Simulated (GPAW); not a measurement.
# BaFeO3 (Pm-3m) in GPAW: a series of runs

The runs below take BaFeO3 through band structure, with PBEsol, PBEsol+U.

All numbers are computed with GPAW 26.7.0; they aren't measurements. Logs are shortened: lines on timing, memory, paths and dates and some standing lists are left out, and cuts for length are marked. The log counts tension as positive stress, the text compression.

## 1. Starting point

It takes space group Pm-3m (No. 221, cubic). The conventional cell has a = 4.020 Å, b = 4.020 Å, c = 4.020 Å, α = 90.00°, β = 90.00°, γ = 90.00°. Ba (site symmetry m-3m) has 12 O at 2.84 Å as nearest neighbours. Around Fe (site symmetry m-3m) lie 6 O at 2.01 Å. Around O (site symmetry 4/mmm) lie 2 Fe at 2.01 Å.

## 2. Band structure, PBEsol, collinear spin, ferromagnetic start

Input file run.py:

```python
from ase import Atoms
from ase.dft.bandgap import bandgap
from ase.io import write
from ase.units import GPa
from gpaw import GPAW, PW, setup_paths

setup_paths.insert(0, '.')

atoms = Atoms(['Ba', 'Fe', 'O', 'O', 'O'],
              cell=[[4.02, 0.0, 0.0],
                    [0.0, 4.02, 0.0],
                    [0.0, 0.0, 4.02]],
              scaled_positions=[[0.0, 0.0, 0.0],
                                [0.5, 0.5, 0.5],
                                [0.5, 0.0, 0.5],
                                [0.0, 0.5, 0.5],
                                [0.5, 0.5, 0.0]],
              pbc=True)
atoms.set_initial_magnetic_moments([0.0, 3.0, 0.0, 0.0, 0.0])

calc = GPAW(mode=PW(800),
            xc='PBEsol',
            kpts={'size': (6, 6, 6), 'gamma': True},
            occupations={'name': 'fermi-dirac', 'width': 0.05},
            nbands=33,
            convergence={'density': 1e-05, 'energy': 1e-05},
            maxiter=150,
            txt='gpaw.txt')
atoms.calc = calc
energy = atoms.get_potential_energy()
forces = atoms.get_forces()
stress = atoms.get_stress()
calc.write('gs.gpw')
write('result.traj', atoms)
print(f'Energy: {energy:.6f} eV')
print('Forces (eV/A):')
print(forces.round(4))
print('Stress (GPa):', (stress / GPa).round(3))
print('Moments:', calc.get_magnetic_moments().round(3))
print('Fermi level:', round(calc.get_fermi_level(), 4), 'eV')
print(f'Gap: {bandgap(calc)[0]:.4f} eV, direct: {bandgap(calc, direct=True)[0]:.4f} eV')

path = atoms.cell.bandpath('GXMGRX,MR', npoints=60, eps=1e-4)
bs_calc = calc.fixed_density(kpts=path, symmetry='off', nbands=49,
                             convergence={'bands': 'CBM+6.0', 'eigenstates': 1e-6}, txt='bands.txt')
bs = bs_calc.band_structure()
bs.write('bs.json')
print(f'Gap on the path: {bandgap(bs_calc)[0]:.4f} eV')
```

Potentials or basis: PAW data sets generated in the run's folder for this functional, pw.

On the command line:

```console
gpaw-setup -f PBEsol Ba Fe O
OMP_NUM_THREADS=1 python run.py
```

gpaw.txt:

```text
__  _  _
 | _ |_)|_||  |
 |__||  | ||/\| - 26.7.0

Input parameters:
  mode=PW(ecut=800.0),
  convergence={'density': 1e-05, 'energy': 1e-05},
  kpts=MonkhorstPack(size=(6, 6, 6), gamma=True),
  maxiter=150,
  nbands=33,
  occupations=Occupations(name='fermi-dirac', width=0.05),
  xc=XC(name='PBEsol')

Diagonalizing LCAO Hamiltonian
Converting LCAO to pw mode
   .---------.
  /|         |
 * |         |
 | |         |
 |O|   Fe    |
 | .--O------.
 |/    O    /
 Ba--------*

Atoms  # Å, Bohr magnetons
|   | symbol |        x |        y |        z |    initial magnetic moments |
|---|--------|----------|----------|----------|-----------------------------|
| 0 |     Ba | 0.000000 | 0.000000 | 0.000000 | ( 0.0000,  0.0000,  0.0000) |
| 1 |     Fe | 2.010000 | 2.010000 | 2.010000 | ( 0.0000,  0.0000,  3.0000) |
| 2 |      O | 2.010000 | 0.000000 | 2.010000 | ( 0.0000,  0.0000,  0.0000) |
| 3 |      O | 0.000000 | 2.010000 | 2.010000 | ( 0.0000,  0.0000,  0.0000) |
| 4 |      O | 2.010000 | 2.010000 | 0.000000 | ( 0.0000,  0.0000,  0.0000) |

Unit cell  # Å
| periodic |        x |        y |        z |  lengths |    angles |
|----------|----------|----------|----------|----------|-----------|
|      yes | 4.020000 | 0.000000 | 0.000000 | 4.020000 | 90.000000 |
|      yes | 0.000000 | 4.020000 | 0.000000 | 4.020000 | 90.000000 |
|      yes | 0.000000 | 0.000000 | 4.020000 | 4.020000 | 90.000000 |

Number of symmetries: 48
Symmetry operations  # r_c * U_cc + t_c -> r_c
|    | kind |            matrix            |
|----|------|------------------------------|
|  0 |  E   |  1, 0, 0,  0, 1, 0,  0, 0, 1 |
|  1 |  σ   |  1, 0, 0,  0, 1, 0,  0, 0,-1 |
|  2 |  σ   |  1, 0, 0,  0, 0, 1,  0, 1, 0 |
|  3 |  C4  |  1, 0, 0,  0, 0, 1,  0,-1, 0 |
|  4 |  C4  |  1, 0, 0,  0, 0,-1,  0, 1, 0 |
|  5 |  σ   |  1, 0, 0,  0, 0,-1,  0,-1, 0 |
|  6 |  σ   |  1, 0, 0,  0,-1, 0,  0, 0, 1 |
|  7 |  C2  |  1, 0, 0,  0,-1, 0,  0, 0,-1 |
|  8 |  σ   |  0, 1, 0,  1, 0, 0,  0, 0, 1 |
|  9 |  C2  |  0, 1, 0,  1, 0, 0,  0, 0,-1 |
| 10 |  C3  |  0, 1, 0,  0, 0, 1,  1, 0, 0 |
| 11 |  S6  |  0, 1, 0,  0, 0, 1, -1, 0, 0 |
| 12 |  S6  |  0, 1, 0,  0, 0,-1,  1, 0, 0 |
| 13 |  C3  |  0, 1, 0,  0, 0,-1, -1, 0, 0 |
| 14 |  C4  |  0, 1, 0, -1, 0, 0,  0, 0, 1 |
| 15 |  S4  |  0, 1, 0, -1, 0, 0,  0, 0,-1 |
| 16 |  C3  |  0, 0, 1,  1, 0, 0,  0, 1, 0 |
| 17 |  S6  |  0, 0, 1,  1, 0, 0,  0,-1, 0 |
| 18 |  σ   |  0, 0, 1,  0, 1, 0,  1, 0, 0 |
| 19 |  C4  |  0, 0, 1,  0, 1, 0, -1, 0, 0 |
| 20 |  C2  |  0, 0, 1,  0,-1, 0,  1, 0, 0 |
| 21 |  S4  |  0, 0, 1,  0,-1, 0, -1, 0, 0 |
| 22 |  S6  |  0, 0, 1, -1, 0, 0,  0, 1, 0 |
| 23 |  C3  |  0, 0, 1, -1, 0, 0,  0,-1, 0 |
| 24 |  S6  |  0, 0,-1,  1, 0, 0,  0, 1, 0 |
| 25 |  C3  |  0, 0,-1,  1, 0, 0,  0,-1, 0 |
| 26 |  C4  |  0, 0,-1,  0, 1, 0,  1, 0, 0 |
| 27 |  σ   |  0, 0,-1,  0, 1, 0, -1, 0, 0 |
| 28 |  S4  |  0, 0,-1,  0,-1, 0,  1, 0, 0 |
| 29 |  C2  |  0, 0,-1,  0,-1, 0, -1, 0, 0 |
| 30 |  C3  |  0, 0,-1, -1, 0, 0,  0, 1, 0 |
| 31 |  S6  |  0, 0,-1, -1, 0, 0,  0,-1, 0 |
| 32 |  C4  |  0,-1, 0,  1, 0, 0,  0, 0, 1 |
| 33 |  S4  |  0,-1, 0,  1, 0, 0,  0, 0,-1 |
| 34 |  S6  |  0,-1, 0,  0, 0, 1,  1, 0, 0 |
| 35 |  C3  |  0,-1, 0,  0, 0, 1, -1, 0, 0 |
| 36 |  C3  |  0,-1, 0,  0, 0,-1,  1, 0, 0 |
| 37 |  S6  |  0,-1, 0,  0, 0,-1, -1, 0, 0 |
| 38 |  σ   |  0,-1, 0, -1, 0, 0,  0, 0, 1 |
| 39 |  C2  |  0,-1, 0, -1, 0, 0,  0, 0,-1 |
| 40 |  σ   | -1, 0, 0,  0, 1, 0,  0, 0, 1 |
| 41 |  C2  | -1, 0, 0,  0, 1, 0,  0, 0,-1 |
| 42 |  C2  | -1, 0, 0,  0, 0, 1,  0, 1, 0 |
| 43 |  S4  | -1, 0, 0,  0, 0, 1,  0,-1, 0 |
| 44 |  S4  | -1, 0, 0,  0, 0,-1,  0, 1, 0 |
| 45 |  C2  | -1, 0, 0,  0, 0,-1,  0,-1, 0 |
| 46 |  C2  | -1, 0, 0,  0,-1, 0,  0, 0, 1 |
| 47 |  i   | -1, 0, 0,  0,-1, 0,  0, 0,-1 |

BZ-sampling:
  Number of BZ points: 216
  Number of IBZ points: 20

  Monkhorst-Pack size: [6, 6, 6]
  Monkhorst-Pack shift: [0.08333333333333333, 0.08333333333333333, 0.08333333333333333]

K-points  # in reciprocal-cell coordinates
|     |                                coordinates |     weight |
[... 54 lines left out ...]

  O:
    name:    Oxygen
    Z:       8.0
    valence: 6
    core:    2
    charge:  0.0  # [|e|]
    compensation charges:
      type: gauss
      rc: 0.21  # [Å]
      lmax: 2
    cutoffs:
      filter: 1.17  # [Å]
      core: 0.83  # [Å]
    projectors
    | kind |    occ | energy [eV] | rcut [Å] |
    |------|--------|-------------|----------|
    |   2s |  2.000 |     -23.808 |    0.688 |
    |   2p |  4.000 |      -8.972 |    0.598 |
    |    s |        |       3.404 |    0.688 |
    |    p |        |      18.239 |    0.598 |
    |    d |        |       0.000 |    0.619 |

    Using partial waves for O as LCAO basis

Reference energy: -261879.778437  # eV

eigensolver:
  PPCG
  Converge bands: occupied
  niter=2

density mixing:
  MSR1-Mixer
  Pratt-step length: 0.05
  Maximum mixing coefficient: 0.75
  Old densities: 10
  SVD Regularization: 0.005
  Good broyden scale: 1.0
  Trust region scale: 1.0
  Backstep threshold: 4.0
  History deletion threshold: 6.0
  Fourier metric: weight=20.0, sigma=0.015

occupation numbers:
  Fermi-Dirac:
    width: 0.0500  # eV

poisson solver:
  ecut: 6400.0  # eV

xc functional:
  name: PBEsol with 2 nearest neighbor stencil

convergence criteria:
- Maximum integral of absolute [dens]ity change: 1e-05 electrons / valence electron
- Maximum [total energy] change in last 3 cyles: 1e-05 eV / valence electron
- Maximum integral of absolute [eigenst]ate change: 4e-08 eV^2 / valence electron
maximum number of iterations: 150

SCF iterations
|iter     | |      energy | eigst |  dens |  magmom |
|---------|-|-------------|-------|-------|---------|
|iter:   1| |  -41.739999 | +0.30 |       |  +3.0098|
|iter:   2| |  -39.729667 | -1.65 | -0.78 |  +3.0592|
|iter:   3| |  -38.671022 | -0.98 | -0.86 |  +3.3816|
|iter:   4| |  -37.904651 | -1.62 | -0.91 |  +3.3200|
|iter:   5| |  -37.705598 | -2.39 | -1.19 |  +3.4820|
|iter:   6| |  -37.740864 | -2.72 | -1.51 |  +3.8183|
|iter:   7| |  -37.740184 | -4.36 | -2.24 |  +3.8242|
|iter:   8| |  -37.740592 | -4.85 | -2.54 |  +3.8357|
|iter:   9| |  -37.740585 | -5.51 | -2.91 |  +3.8432|
|iter:  10| |  -37.740578c| -6.48 | -3.51 |  +3.8450|
|iter:  11| |  -37.740579c| -8.07c| -4.17 |  +3.8446|
|iter:  12| |  -37.740577c| -7.75c| -4.62 |  +3.8449|
|iter:  13| |  -37.740578c| -7.91c| -4.71 |  +3.8450|
|iter:  14| |  -37.740579c| -9.23c| -5.44c|  +3.8449|

Converged in 14 steps
Energy contributions relative to reference atoms: (reference = -261879.778437)

Energy contributions:
  Kinetic:          15.875320
  Coulomb:         -17.741852
  Zero:              0.787181
  External:          0.000000
  Xc:              -36.654810
  Entropy:          -0.012835
  Spinorbit:         0.000000
  ----------------------------
  Free energy:     -37.746996
  Extrapolated:    -37.740579

dipole moment: (-35.585627, -35.585627, -35.585627)  # |e|*Ang

Total magnetic moment: (0.000000, 0.000000, 3.844907)

Local magnetic moments
|        x |        y |        z |
|----------|----------|----------|
| 0.000000 | 0.000000 | 0.011244 |  # Ba   0
| 0.000000 | 0.000000 | 3.114828 |  # Fe   1
| 0.000000 | 0.000000 | 0.130356 |  # O    2
| 0.000000 | 0.000000 | 0.130356 |  # O    3
| 0.000000 | 0.000000 | 0.130356 |  # O    4

Fermi level: 7.100
Eigenvalues  # (at kpt = [0.000, 0.000, 0.000])
| band index |      eig [eV] | occ [0-1] |      eig [eV] | occ [0-1] |
|------------|---------------|-----------|---------------|-----------|
|          0 |       -17.812 |     1.000 |       -17.794 |     1.000 |
|        ... |               |           |               |           |
|         12 |         3.644 |     1.000 |         5.935 |     1.000 |
|         13 |         4.700 |     1.000 |         6.738 |     0.999 |
|         14 |         4.700 |     1.000 |         6.738 |     0.999 |
|         15 |         5.525 |     1.000 |         6.738 |     0.999 |
|         16 |         5.525 |     1.000 |         6.879 |     0.988 |
|         17 |         5.525 |     1.000 |         6.879 |     0.988 |
[... 8 lines left out ...]
|         26 |        14.910 |     0.000 |        15.077 |     0.000 |
|         27 |        17.153 |     0.000 |        17.901 |     0.000 |
|        ... |               |           |               |           |
|         32 |        25.568 |     0.000 |        26.092 |     0.000 |

No gap
No difference between direct/indirect transitions

Forces  # eV/Ang
|        x |        y |        z |
|----------|----------|----------|
|  0.00000 |  0.00000 |  0.00000 |  # Ba   0
|  0.00000 |  0.00000 |  0.00000 |  # Fe   1
|  0.00000 | -0.00000 |  0.00000 |  # O    2
| -0.00000 |  0.00000 |  0.00000 |  # O    3
| -0.00000 | -0.00000 | -0.00000 |  # O    4

Stress tensor  # eV/Ang^3
|         x |         y |        z |
|-----------|-----------|----------|
|  0.065259 | -0.000000 | 0.000000 |
| -0.000000 |  0.065259 | 0.000000 |
|  0.000000 |  0.000000 | 0.065259 |

# Writing to gs.gpw (mode='')
```

Run time: 3.6 min. Hardware: 1 thread of Intel Xeon 6975P-C (Granite Rapids), shared host; peak memory 0.68 GiB.

What came out:

```yaml
Free_energy: -37.7470 eV
Pressure: -10.5 GPa
Band_gap_along_the_path: none (metal or under the smearing width)
Net_moment: 3.84 μB per cell
Site_moments: Ba +0.01; Fe +3.11; O +0.13 μB
```

Levels at the corners of the path, in eV from the Fermi level:
Spin up:
```csv
point,band 18,band 19,band 20,band 21,band 22,band 23
Γ,-1.57,-0.70,-0.70,-0.70,4.80,4.80
X,-1.38,-0.72,-0.72,0.02,6.70,7.26
M,-1.16,-1.16,-0.63,2.10,7.49,7.81
Γ,-1.57,-0.70,-0.70,-0.70,4.80,4.80
R,-0.56,-0.56,2.11,2.11,6.30,6.30
X,-1.38,-0.72,-0.72,0.02,6.70,7.26
M,-1.16,-1.16,-0.63,2.10,7.49,7.81
R,-0.56,-0.56,2.11,2.11,6.30,6.30
```
Spin down:
| point | band 12 | band 13 | band 14 | band 15 | band 16 | band 17 | band 18 | band 19 | band 20 | band 21 |
| --- | --- | --- | --- | --- | --- | --- | --- | --- | --- | --- |
| Γ | -1.17 | -1.17 | -0.36 | -0.36 | -0.36 | -0.22 | -0.22 | -0.22 | 0.63 | 0.63 |
| X | -2.11 | -2.11 | -1.97 | -1.07 | -1.07 | -0.17 | 0.64 | 1.20 | 1.20 | 2.25 |
| M | -2.84 | -2.84 | -1.01 | -1.01 | -0.19 | 1.11 | 1.11 | 1.25 | 1.28 | 3.97 |
| Γ | -1.17 | -1.17 | -0.36 | -0.36 | -0.36 | -0.22 | -0.22 | -0.22 | 0.63 | 0.63 |
| R | -2.63 | -2.63 | -0.11 | -0.11 | -0.11 | 1.56 | 1.56 | 1.56 | 3.97 | 3.97 |
| X | -2.11 | -2.11 | -1.97 | -1.07 | -1.07 | -0.17 | 0.64 | 1.20 | 1.20 | 2.25 |
| M | -2.84 | -2.84 | -1.01 | -1.01 | -0.19 | 1.11 | 1.11 | 1.25 | 1.28 | 3.97 |
| R | -2.63 | -2.63 | -0.11 | -0.11 | -0.11 | 1.56 | 1.56 | 1.56 | 3.97 | 3.97 |

Caveat: spin-orbit coupling is left out, which moves the levels of the heavy elements; a cell with one magnetic atom can't hold antiferromagnetic order, which such compounds often take; semilocal functionals often make such compounds metallic where correlation or magnetic order opens a gap, which also shifts bond lengths.

(Part 1 of 2 ends here.)
